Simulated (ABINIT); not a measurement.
PbO (Litharge):

```xyz
4
Lattice="3.9900 0.0000 0.0000 0.0000 3.9900 0.0000 0.0000 0.0000 5.0100" Properties=species:S:1:pos:R:3 pbc="T T T"
Pb    1.9950    0.0000    3.8076
Pb    0.0000    1.9950    1.2024
O     1.9950    1.9950    0.0000
O     0.0000    0.0000    0.0000
```

Base run:

| Quantity | Value |
| --- | --- |
| Program | ABINIT 10.8.3 (patched build) |
| Functional | PBE |
| Potentials or basis | JTH PAW PBE v2.0 |
| Cutoff | 626 eV |
| k mesh | 6 × 6 × 5 |
| Occupations | fermi-dirac, width 0.05 eV |
| Spin | no spin polarisation |

Its results: band gap on the k mesh 1.16 eV, indirect (least direct gap 2.12 eV); pressure 2.9 GPa; largest force 0.016 eV/Å.

After a change of settings the same cell gave: band gap on the k mesh 1.11 eV, indirect (least direct gap 2.05 eV); pressure -0.8 GPa; largest force 0.274 eV/Å. Which change was it?
A. functional from PBE to PBEsol
B. functional from PBE to PBEsol; k mesh from 6 × 6 × 5 to 3 × 3 × 2
C. k mesh from 6 × 6 × 5 to 3 × 3 × 2
D. functional from PBE to LDA; potentials or basis from JTH PAW PBE v2.0 to JTH PAW LDA v2.0

A.

PBEsol binds more tightly than PBE, so the same cell stands under less pressure.

Caveats: spin-orbit coupling is left out, which as a rule narrows the gap of such compounds by several tenths of an eV; an odd mesh through Γ misses points on the zone boundary, where band edges often lie; the PAW data sets were made with another functional, which shifts forces and pressure a little (some runs).

Not every run made on this cell is shown here.

Wall time of the runs with 4 atoms in the input: PBEsol single point (3 runs), 67 s to 4.9 min each; PBE single point (4 runs), 67 s to 5.2 min each; PBE band structure, 4 min; LDA single point, 4 min. They ran on one thread of Arm Neoverse V1 or Intel Xeon at 2.7 GHz. Launch command of the longest: `abinit run.abi > log 2>&1`. This isn't a like-for-like benchmark. The hosts were shared, so the times are rough.
